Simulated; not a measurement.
TiTeSe under changes of volume

One of the cells (26.010 Å³/atom); the others are scaled copies at fixed shape and fractional positions:

```
CELL_PARAMETERS angstrom
3.68513 0.00000 0.00000
-1.84256 3.19141 0.00000
0.00000 0.00000 6.63475
ATOMIC_POSITIONS crystal
Te 0.66667 0.33333 0.25167
Se 0.33333 0.66667 0.76962
Ti 0.00000 0.00000 0.97872
```

The cell comes from a database or a generator and needn't be the stable form of this composition.

```yaml
Program: an electronic-structure code
Functional: r2SCAN
Potentials_or_basis: all-electron LAPW, scalar-relativistic
Cutoff: 249 eV (chosen from the basis error)
Basis_error_allowed: 0.002 eV/atom
k_mesh: 8 × 8 × 4
Occupations: fermi-dirac, width 0.05 eV
Spin: no spin polarisation
```

```csv
volume (Å³/atom),energy over the lowest point (meV/atom),pressure (GPa),largest force (eV/Å)
24.449,21.89,4.9,0.664
24.970,9.18,3.0,0.428
25.490,2.03,1.4,0.209
26.010,0.00,-0.1,0.019
26.530,?,?,?
27.050,9.16,-2.6,0.372
27.571,19.51,-3.7,0.533
```

Question: What does the run at 26.530 Å³/atom give?

Answer: Energy over the lowest point 2.51 meV/atom; pressure -1.4 GPa; largest force 0.199 eV/Å.

Worked out: A Birch-Murnaghan fit of order 3 (a polynomial in V^(-2/3)) to the other rows has its minimum at 25.97 Å³/atom with B0 = V·E''(V) = 71 GPa and B' = 4.1 at fixed shape and positions, which overstates the stiffness. It gives 2.52 meV/atom at 26.530 Å³/atom, against the run's 2.51, and -dE/dV = -1.4 GPa, against -1.4.

Energies are extrapolated to zero smearing.

Run times: 7 timed runs behind this (r2SCAN single point; inputs of 3 atoms) took 7.1 to 8.9 s of wall time each (median 8.4 s), on 2 threads of AMD EPYC 9R45 (Zen 5). Launch command: `dft run input.yaml --threads 2 --pin off --max-ram 8192MiB --backend cpu --events-out ev --progress --plain --runs-dir out`. The hosts were shared, and the program was a development build.
